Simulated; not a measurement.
**YSi under changes of volume**

One of the cells (21.708 Å³/atom); the others are scaled copies at fixed shape and fractional positions:

```
Y Si
1.0
     2.14330   -5.28377    0.00000
     2.14330    5.28377    0.00000
     0.00000    0.00000    3.83365
Y Si
2 2
Direct
  0.85937 0.14063 0.25000
  0.14063 0.85937 0.75000
  0.57552 0.42448 0.25000
  0.42448 0.57552 0.75000
```

The cell is a database's computed one.

| Item | Value |
| --- | --- |
| Program | unnamed code |
| Functional | PBEsol |
| Potentials or basis | built-in PAW |
| Cutoff | 420 eV (not typed: the program's choice for these potentials) |
| k mesh | 7 × 7 × 7 |
| Occupations | fermi-dirac, width 0.05 eV |
| Spin | no spin polarisation |

| volume (Å³/atom) | energy over the lowest point (meV/atom) | pressure (GPa) | largest force (eV/Å) |
| --- | --- | --- | --- |
| 20.405 | 6.08 | 3.3 | 0.081 |
| 20.839 | 0.19 | 1.1 | 0.063 |
| 21.273 | 0.00 | -0.9 | 0.048 |
| 21.708 | ? | ? | ? |
| 22.142 | 14.50 | -4.3 | 0.096 |
| 22.576 | 28.21 | -5.8 | 0.120 |
| 23.010 | 45.66 | -7.1 | 0.142 |

Question: What does the run at 21.708 Å³/atom give?

Answer: Energy over the lowest point 4.94 meV/atom; pressure -2.7 GPa; largest force 0.069 eV/Å.

Worked out: A Birch-Murnaghan fit of order 3 (a polynomial in V^(-2/3)) to the other rows has its minimum at 21.07 Å³/atom with B0 = V·E''(V) = 96 GPa and B' = 4.1 at fixed shape and positions, which overstates the stiffness. It gives 4.95 meV/atom at 21.708 Å³/atom, against the run's 4.94, and -dE/dV = -2.7 GPa, against -2.7.

Energies are extrapolated to zero smearing.

Caveats: the PAW data sets come from PBE, with cores solved anew for the run's functional, which leaves a small shift of forces and pressure.

Time and hardware: 7 timed runs behind this (PBEsol single point; inputs of 4 atoms) took 8 to 11 s of wall time each (median 8.8 s), on 2 threads of AMD EPYC (Zen 3). Launch command: `dft run input.yaml --threads 2 --pin off --max-ram 5120MiB --backend cpu --events-out ev --progress --plain --runs-dir out`. The hosts were shared, so the times are rough. The program was a development build.
